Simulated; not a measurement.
**Mo under changes of volume**

One of the cells (15.892 Å³/atom); the others are scaled copies at fixed shape and fractional positions:

```
CELL_PARAMETERS angstrom
-1.58381 1.58381 1.58381
1.58381 -1.58381 1.58381
1.58381 1.58381 -1.58381
ATOMIC_POSITIONS crystal
Mo 0.00000 0.00000 0.00000
```

* Program: an electronic-structure code
* Functional: r2SCAN
* Potentials or basis: all-electron LAPW, scalar-relativistic
* Cutoff: 249 eV (chosen from the basis error)
* Basis error allowed: 0.001 eV/atom
* k mesh: 12 × 12 × 12
* Occupations: fermi-dirac, width 0.05 eV
* Spin: no spin polarisation

```csv
volume (Å³/atom),energy over the lowest point (meV/atom),pressure (GPa)
14.938,27.61,13.5
15.256,?,?
15.574,0.00,0.9
15.892,3.72,-4.5
16.209,17.58,-9.4
16.527,40.58,-13.7
16.845,71.76,-17.6
```

Question: What does the run at 15.256 Å³/atom give?

Answer: Energy over the lowest point 7.55 meV/atom; pressure 6.9 GPa.

Worked out: A Birch-Murnaghan fit of order 3 (a polynomial in V^(-2/3)) to the other rows has its minimum at 15.62 Å³/atom with B0 = V·E''(V) = 275 GPa and B' = 4.2. It gives 7.52 meV/atom at 15.256 Å³/atom, against the run's 7.55, and -dE/dV = 6.8 GPa, against 6.9.

Energies are extrapolated to zero smearing.

Timing: 7 timed runs behind this (r2SCAN single point) took 5.8 to 8.8 s of wall time each (median 7.1 s), on one thread of Arm Neoverse V2. Launch command: `dft run input.yaml --threads 1 --pin off --max-ram 3072MiB --backend cpu --events-out ev --progress --plain --runs-dir out`. The hosts were shared, so the times are rough. The program was a development build.
